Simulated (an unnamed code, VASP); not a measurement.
## Ni in VASP and in the unnamed code

```xyz
1
Lattice="0.0000 1.7572 1.7572 1.7572 0.0000 1.7572 1.7572 1.7572 0.0000" Properties=species:S:1:pos:R:3 pbc="T T T"
Ni    0.0000    0.0000    0.0000
```

Alike in both runs: functional PBE; k mesh 15 × 15 × 15; occupations fermi-dirac, width 0.1 eV; no spin polarisation.

The unnamed code relaxed the structure, and its values are those at the end. VASP's run is a single point on that final structure, the one shown.

|  | VASP | unnamed code |
| --- | --- | --- |
| version | VASP 6.6.1 | unnamed code |
| potentials or method | VASP PAW PBE potentials, release 64 (Ni) | plane waves (420 eV) with PAW, scalar-relativistic |
| plane-wave cutoff (eV) | 520 | 420 |
| valence electrons in the cell | 10 | 18 |

|  | VASP | unnamed code | unnamed code less VASP |
| --- | --- | --- | --- |
| pressure (GPa) | 0.0 | 0.0 | 0.00 |

The two sets of potentials don't hold the same shells in valence.

Caveats: the run has no spin polarisation. Spin polarisation is off, so any magnetic state and its effect on volume and gap are missing.
